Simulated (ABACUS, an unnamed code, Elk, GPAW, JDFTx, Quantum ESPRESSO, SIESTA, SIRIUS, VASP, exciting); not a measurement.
**BP: programs and potentials compared**

```
CELL_PARAMETERS angstrom
0.00000 2.26900 2.26900
2.26900 0.00000 2.26900
2.26900 2.26900 0.00000
ATOMIC_POSITIONS crystal
P 0.75000 0.75000 0.75000
B 0.00000 0.00000 0.00000
```

Alike in all runs: task equation of state; functional PBE; k mesh 10 × 10 × 10; occupations fermi-dirac, width 0.05 eV; no spin polarisation; no spin-orbit coupling.

```
                                                         program and potentials  plane-wave cutoff (eV)         notes  equilibrium volume (Å³/atom)  bulk modulus (GPa)
                       ABACUS, PseudoDojo NC SR 0.4.1 PBE standard, plane waves                    1034             -                         11.75               161.2
                                               VASP, PBE PAW files B, P, 520 eV                     520             -                         11.75               161.7
    SIESTA, files PseudoDojo sr-pbe-0.4.1-standard, DZP (energy shift 0.002 Ry)                       -  atomic basis                         12.00               157.6
                                     GPAW, GPAW PAW data sets (gpaw-data 1.2.1)                     800             -                         11.79               162.1
exciting, all-electron LAPW+lo, shipped species files, valence relativity iora*                       -             -                         11.76               162.2
                                         unnamed, unnamed-code PAW (earlier soft set)                     420             -                         11.76               161.9
                                  SIRIUS, all-electron FP-LAPW, apw+lo standard                       -             -                         11.76               161.5
                                          Elk, all-electron APW+lo, large basis                       -             -                         11.76               162.0
                                unnamed, all-electron LAPW, scalar-relativistic                       -             -                         11.76               161.9
                                      Quantum ESPRESSO, SSSP 1.3 efficiency PBE                     748             -                         11.76               161.8
    SIESTA, files PseudoDojo sr-pbe-0.4.1-standard, DZP (energy shift 0.003 Ry)                       -  atomic basis                         12.00               157.8
                                          JDFTx, PseudoDojo-SR-PBE-0.5-standard                    1034             -                         11.75               161.2
```

The equilibrium volume spans 11.75 (VASP, PBE PAW files B, P, 520 eV) to 12.00 Å³/atom (SIESTA, files PseudoDojo sr-pbe-0.4.1-standard, DZP (energy shift 0.002 Ry)), with all-electron results at 11.76. The bulk modulus spans 157.6 (SIESTA, files PseudoDojo sr-pbe-0.4.1-standard, DZP (energy shift 0.002 Ry)) to 162.2 GPa (exciting, all-electron LAPW+lo, shipped species files, valence relativity iora*), with all-electron results at 161.5 to 162.2. Rows in atomic bases carry the error of their basis and grid, which can be large.

Differences between rows come from potentials, basis sets and numerical settings, since the functional is the same but for its coding. Runs on potential files found faulty are left out.

Timing (inputs of 2 atoms): PBE equation of state in the unnamed code (2 runs), 6.4 to 44 s each on one thread. The hosts were shared, so the times are rough. The unnamed code was a development build. Quantum ESPRESSO was version 7.5.
